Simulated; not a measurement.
Runs of the program on BaF2. The structure is hexagonal, space group P6_3/mmc (No. 194). The conventional cell has a = 4.455 Å, b = 4.455 Å, c = 6.217 Å, α = 90.00°, β = 90.00°, γ = 120.00°. Ba (site symmetry -6m2) is surrounded by 3 F at 2.57 Å. F (site symmetry -6m2) has 3 Ba at 2.57 Å as nearest neighbours. Around F (site symmetry -3m) lie 6 Ba at 3.01 Å and 8 F at 3.01 to 3.11 Å. The cell comes from a database or a generator and needn't be the stable form of this composition.

| task | level | cutoff (eV) | basis error allowed | gap on the mesh (eV) | pressure (GPa) |
| --- | --- | --- | --- | --- | --- |
| single point | PBEsol | 237 | 0.001 eV/atom | 5.80 | -4.5 |
| band structure | r2SCAN | 217 | 0.002 eV/atom | 6.77 | -3.2 |
| band structure | PBEsol | 217 | 0.002 eV/atom | 5.80 | -4.5 |
| band structure | LDA | 216 | 0.002 eV/atom | 5.69 | (a) |

Alike in all rows: potentials or basis all-electron LAPW, scalar-relativistic; no spin polarisation; cell as given; k mesh 7 × 7 × 5; smearing fermi-dirac 0.05 eV.

**Question.** Estimate the missing entries.

**Answer.** (a) -7.7.

Caveats: spin-orbit coupling is left out, which moves the levels of the heavy elements; an odd mesh through Γ misses points on the zone boundary, where band edges often lie (some runs); the mesh misses the band edges, which the band path finds closer together (some runs).

A k mesh can miss the band edges, and the runs leave out spin-orbit coupling on Ba.

Not every run made on this cell is shown here.

Wall time of the runs with 6 atoms in the input: PBEsol single point, 16 s; LDA band structure, 17 s; PBEsol band structure, 17 s; r2SCAN band structure, 17 s. They ran on 4 threads of Arm Neoverse V2 or Intel Xeon at 2.5 GHz (Skylake/Cascade Lake). This isn't a like-for-like benchmark. The hosts were shared with other jobs. The program was a development build.
